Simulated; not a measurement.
**Cu₃Sn: how the energy converges with the cutoff**

Cu₃Sn, Pmmn, a = 4.320 Å, b = 5.490 Å, c = 4.740 Å. The structure is a COD entry; whether it is the stable form wasn't checked. The program: PBE, PAW, cutoff varied, Γ-centred 8×8×8 mesh on 8 atoms, Gaussian smearing 0.10 eV; no spin polarisation. Single points at one geometry, the cutoff alone changed; ΔE is the energy at zero smearing over the run at 850 eV (runs within 0.3 meV/atom of it are left out). The runs up to 380 eV lie under the cutoff recommended for these PAW datasets.

| cutoff (eV) | ΔE (meV/atom) |
| --- | --- |
| 150 | ? |
| 200 | 12841.49 |
| 250 | 2009.94 |
| 300 | 206.56 |
| 350 | 13.15 |
| 380 | 4.56 |
| 420 | 2.99 |
| 460 | 1.53 |
| 520 | 0.41 |

Q: Assume ΔE falls exponentially with the cutoff, fit y = ln ΔE against x, the cutoff in eV, to the other rows, and predict the missing value.

A: y = 9.460, 7.606, 5.331, 2.576, 1.517, 1.095, 0.425, -0.892. Means x = 360.0, y = 3.3898; Σ(Δx)² = 81000, ΣΔxΔy = -2700; the slope is their ratio. y = 15.39 − 0.03333 x, a factor of ten per 69 eV. At 150 eV this gives ΔE = 32548.94 meV/atom. The run gave 76707.37, a ratio of 0.42. Between neighbouring rows the decay runs from a factor of ten per 42 eV to one per 218 eV, so one exponential is only a rough guide.

Run times: 12 of the runs behind this (PBE single point; inputs of 8 atoms) needed 37 s to 3.6 min of wall time each (median 92 s), on 2 threads of Arm Neoverse N1 or Intel Xeon at 2.5 GHz (Skylake/Cascade Lake). Launch command: `dft run input.yaml --threads 2 --pin off --max-ram 5120MiB --backend cpu --events-out ev --progress --plain --runs-dir out`. The hosts were shared with other jobs. The program was a development build.
